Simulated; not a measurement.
## How much do the gradients of Ba4LiB3N6 depend on the method?

Cell: a computed structure from the Materials Project (it need not be an observed phase).

Space group Im-3m (No. 229); a = 7.9380 Å.

| site | Wyckoff | site symmetry | x | y | z |
| --- | --- | --- | --- | --- | --- |
| Ba | 8c | .-3m | 0.2500 | 0.2500 | 0.2500 |
| Li | 2a | m-3m | 0.0000 | 0.0000 | 0.0000 |
| B | 6b | 4/mm.m | 0.5000 | 0.0000 | 0.0000 |
| N | 12e | 4m.m | 0.3290 | 0.0000 | 0.0000 |

One atom of each set is listed; the run and its k-mesh use a cell of 14 atoms with edges of 6.87, 6.87, 6.87 Å.

First run. The numbers come from a DFT calculation (PBE, plane waves and PAW, scalar-relativistic, 420 eV cutoff, Γ-centred 5×5×5 k-points, Fermi–Dirac smearing 0.02 eV).

```csv
site,V_zz (10²¹ V/m²),η
Ba,-10.17,0.00
B,-3.16,0.00
N,-0.088,0.00
```

Second run. The same atoms and settings, except that the functional is r2SCAN and the cutoff is 500 eV.

Question: Given the first result, estimate the second.

Answer: 

| site | V_zz | η | change of V_zz |
| --- | --- | --- | --- |
| Ba | -10.54 | 0.00 | -0.37 |
| B | -3.32 | 0.00 | -0.16 |
| N | 0.054 | 0.00 | +0.14 |

The largest change of V_zz is on Ba, from -10.17 to -10.54. In per cent, |V_zz| changes by +4 on Ba, +5 on B (all sites that start above 0.5). V_zz changes sign on N (same axis). Sites without a gradient aren't listed.

Without spin–orbit coupling (the program notes it for Ba) the gradients can shift by some per cent, and by up to a factor of two, as the program warns.
For the second run: The largest force is 0.3 eV/Å, so the atoms aren't at the calculated equilibrium and relaxing them would move these values.

Cost: of two timed runs behind this (inputs of 14 atoms), the shorter took 17 s of wall time and the longer 34 s, on one thread of Arm Neoverse V1. Launch command: `dft run input.yaml --threads 1 --pin off --max-ram 2560MiB --backend cpu --events-out ev --progress --plain --runs-dir out`. The hosts were shared, and the program was a development build.
